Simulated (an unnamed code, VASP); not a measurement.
## CdH2O2 in VASP and in the unnamed code

```
CELL_PARAMETERS angstrom
3.83982 0.00000 0.00000
-1.91991 3.32538 0.00000
0.00000 0.00000 4.44139
ATOMIC_POSITIONS crystal
Cd 0.33333 0.66667 0.98730
H 0.00000 0.00000 0.00808
H 0.66667 0.33333 0.43189
O 0.00000 0.00000 0.78619
O 0.66667 0.33333 0.21189
```

The cell comes from a database or a generator and needn't be the stable form of this composition.

Alike in both runs: task single point; functional PBE; k mesh 6 × 6 × 4; occupations gaussian, width 0.1 eV; no spin polarisation.

|  | VASP | unnamed code |
| --- | --- | --- |
| version | VASP 6.6.1 | unnamed code |
| potentials or method | VASP PAW PBE potentials, release 64 (Cd, H, O) | scalar-relativistic, plane waves, PAW |
| plane-wave cutoff (eV) | 520 | 420 |
| valence electrons in the cell | 26 | 34 |

The unnamed code gave:

* gap on the k mesh at the Fermi level (eV): 1.25
* least direct gap on the mesh (eV): 1.78
* pressure (GPa): -1.2
* largest component of the traceless stress (GPa): 0.34
* rms of the force components (eV/Å): 0.106

Task: What did VASP give for the same quantities?

Result: gap on the k mesh at the Fermi level (eV): 1.23; least direct gap on the mesh (eV): 1.76; pressure (GPa): -0.7; largest component of the traceless stress (GPa): 0.48; rms of the force components (eV/Å): 0.065.

Atom by atom the forces differ by 0.064 eV/Å (rms over components). The functional is the same, so the differences come from potentials, cutoffs and numerics. The two sets of potentials don't hold the same shells in valence.

A k mesh can miss the band edges. Expect the measured gap to be larger: semilocal functionals such as PBE lack the derivative discontinuity.

Cost of the runs:

|  | VASP | unnamed code |
| --- | --- | --- |
| wall time | not given | 4.3 s |
| run on | 1 core | 1 thread |
| processor | Intel Xeon 6975P-C (Granite Rapids) | Intel Xeon at 2.5 GHz (Skylake/Cascade Lake) |
| launch command | `mpirun -np 1 vasp_std > vasp.out` | `dft run input.yaml --threads 1 --pin off --max-ram 2560MiB --backend cpu --events-out ev --progress --plain --runs-dir out` |

Each time is that of a single run on a host shared with other jobs, which can slow it. A time includes anything else that the run computed. The unnamed code was a development build.
